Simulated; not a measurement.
**TePtSe: relaxation of cell and atoms with PBEsol**

The system is TePtSe.

```
CELL_PARAMETERS angstrom
3.90767 0.00000 0.00000
-1.95383 3.38414 0.00000
0.00000 0.00000 5.34241
ATOMIC_POSITIONS crystal
Pt 0.33333 0.66667 0.99249
Te 0.00000 0.00000 0.25261
Se 0.66667 0.33333 0.75490
```

The cell comes from a database or a generator and needn't be the stable form of this composition.

- Program: an electronic-structure code
- Task: relaxation of cell and atoms
- Functional: PBEsol
- Potentials or basis: all-electron LAPW, scalar-relativistic
- Basis error allowed: 0.002 eV/atom
- k mesh: 8 × 8 × 5
- Occupations: fermi-dirac, width 0.05 eV
- Spin: no spin polarisation

```
Relaxed volume                         : 21.84 Å³/atom
Relaxed cell                           : a = 3.912 Å, b = 3.912 Å, c = 4.943 Å, α = 90.00°, β = 90.00°, γ = 120.00°
Space group after relaxing (to 0.05 Å) : P3m1 (No. 156)
Energy gained by relaxing              : 18.7 meV/atom
Ionic steps                            : 9
Pressure after relaxing                : 0.0 GPa
```

Step by step:
```
step  energy change (eV)  largest force (eV/Å)  volume (Å³)
   1              0.0000                0.1077        70.65
   2             -0.0289                0.0756        64.87
   3             -0.0507                0.0636        65.98
   4             -0.0556                0.0458        65.30
   5             -0.0558                0.0168        65.55
   6             -0.0558                0.0103        65.50
   7             -0.0558                0.0067        65.51
   8             -0.0558                0.0002        65.51
   9             -0.0560                0.0001        65.51
```

Final structure:
```
Pt Te Se
1.0
     3.91206    0.00000    0.00000
    -1.95603    3.38794    0.00000
     0.00000    0.00000    4.94260
Pt Te Se
1 1 1
Direct
  0.33333 0.66667 0.99061
  0.00000 0.00000 0.26965
  0.66667 0.33333 0.73973
```

Wall time 3 min on 2 threads of Arm Neoverse V1 (shared host), peak memory 0.56 GiB.

The run has no spin-orbit coupling, so splittings on Pt, Te are missing.
